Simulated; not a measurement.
**Compressing NaHg₂: a fit and a missing row**

NaHg₂, P6/mmm, a = 5.052 Å, c = 3.157 Å. The structure is a COD entry; whether it is the stable form wasn't checked. The program: PBEsol, PAW, 420 eV, Γ-centred 12×12×14 mesh on 3 atoms, Gaussian smearing 0.10 eV; no spin polarisation. Shape and atoms are relaxed at each volume; pressure is positive in compression.

```
V (Å³/atom) P (GPa)
     20.469        ?
     21.167     4.21
     21.865     2.52
     22.562     1.14
     23.260     0.00
     23.958    -0.92
     24.656    -1.55
     25.586    -2.23
```

**Question.** Take V0 = 23.260 Å³/atom, fit the third-order Birch–Murnaghan form to the other rows, and predict the missing pressure.

**Answer.** With the Eulerian strain f = ½[(V0/V)^(2/3) − 1] and y = P/[3f(1 + 2f)^(5/2)], the form is the line y = B0 + 1.5 B0 (B0′ − 4) f. Rows (f, y): 0.03244, 37.0; 0.02105, 36.0; 0.01026, 35.2; -0.00976, 33.0; -0.01906, 29.9; -0.03078, 28.3. Means f = 0.0006917, y = 33.233; Σ(Δf)² = 0.003004, ΣΔfΔy = 0.4183; the slope is their ratio. y = 33.14 + 139.2 f GPa, so B0 = 33.1 GPa and B0′ = 4 + 2 × (139.2)/(3 × 33.14) = 6.80. At V = 20.469, f = 0.04448, y = 39.33 and P = 6.49 GPa. The run gave 6.33 GPa, so the fit is 0.16 GPa too high, 1.9 % of the span of the series, against an rms of 0.04 GPa on the fitted rows. The row lies outside the fitted range. A fourth-order term fitted to the same rows gives P = 6.14 GPa at this row's volume (the line 6.49, the run 6.33), no gain.

Spin–orbit coupling is left out, which can shift energies with elements as heavy as these.

Wall-clock times with 3 atoms in the input, where recorded: PBEsol fixed-volume relaxation (7 runs), 75 s to 1.9 min each on one thread of Arm Neoverse N1; PBEsol cell relaxation, 84 s on one thread of Arm Neoverse V1. Launch command of the longest: `dft run input.yaml --threads 1 --pin off --max-ram 2560MiB --backend cpu --events-out ev --progress --plain --runs-dir out`. This isn't a like-for-like benchmark. The hosts were shared, and the program was a development build.
